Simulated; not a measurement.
Write the native input for the program that does the following.

```yaml
Task: elastic constants
Functional: LDA
Potentials_or_basis: built-in PAW
Cutoff: "420 eV (not typed: the program's choice for these potentials)"
k_mesh: 6 × 6 × 5
Occupations: fermi-dirac, width 0.05 eV
Spin: collinear spin, ferromagnetic start
Starting_moments: "[7.0, 7.0, 1.0, 1.0] μB"
Atoms_under_strain: relaxed
```

GdNi:

```
CELL_PARAMETERS angstrom
1.88900 -5.18250 0.00000
1.88900 5.18250 0.00000
0.00000 0.00000 4.22100
ATOMIC_POSITIONS crystal
Gd 0.14000 0.86000 0.75000
Gd 0.86000 0.14000 0.25000
Ni 0.42800 0.57200 0.75000
Ni 0.57200 0.42800 0.25000
```

The input as run:

input.yaml

```yaml
crystal:
  lattice:
    - [1.889, -5.1825, 0.0]
    - [1.889, 5.1825, 0.0]
    - [0.0, 0.0, 4.221]
  atoms:
    - { symbol: Gd, position: [0.14, 0.86, 0.75], spin: 7.0 }
    - { symbol: Gd, position: [0.86, 0.14, 0.25], spin: 7.0 }
    - { symbol: Ni, position: [0.428, 0.572, 0.75], spin: 1.0 }
    - { symbol: Ni, position: [0.572, 0.428, 0.25], spin: 1.0 }
hamiltonian:
  xc: lda
  pseudopotentials: { kind: paw }
magnetization:
  spin_polarized: true
kpoints:
  mp_grid: { grid: [6, 6, 5] }
scf:
  occupations: { method: fermi_dirac, width: 0.05 }
output:
  forces: true
  stress: true
elastic:
  mode: relaxed_ion
  stencil: two_point
```

Potentials or basis: built-in PAW.

Command:

```sh
$ dft run input.yaml --threads 2 --pin off --max-ram 5632MiB --backend cpu --events-out ev --progress --plain --runs-dir out
```

Results of the run:

```
Pressure               : -6.9 GPa
Band gap on the k mesh : none (metal or under the smearing width)
Net moment             : 14.48 μB per cell
Absolute moment        : 14.51 μB per cell
Site moments           : Gd +6.96; Ni +0.01 μB
Voigt bulk modulus     : 51 GPa
```

Caveat: the cell is more than 3 GPa from zero pressure, which shifts response properties; elastic constants of metals need much finer meshes, so these are rough; spin-orbit coupling is left out, which moves the levels of the heavy elements; without U or exact exchange the f levels are misplaced, which can close gaps and shift moments and volumes; the PAW data sets come from PBE, with cores solved anew for the run's functional, which leaves a small shift of forces and pressure.

Run time: 3.5 min on 2 threads of AMD EPYC 9R45 96-Core Processor (Zen 5) (shared host), peak memory 0.82 GiB.
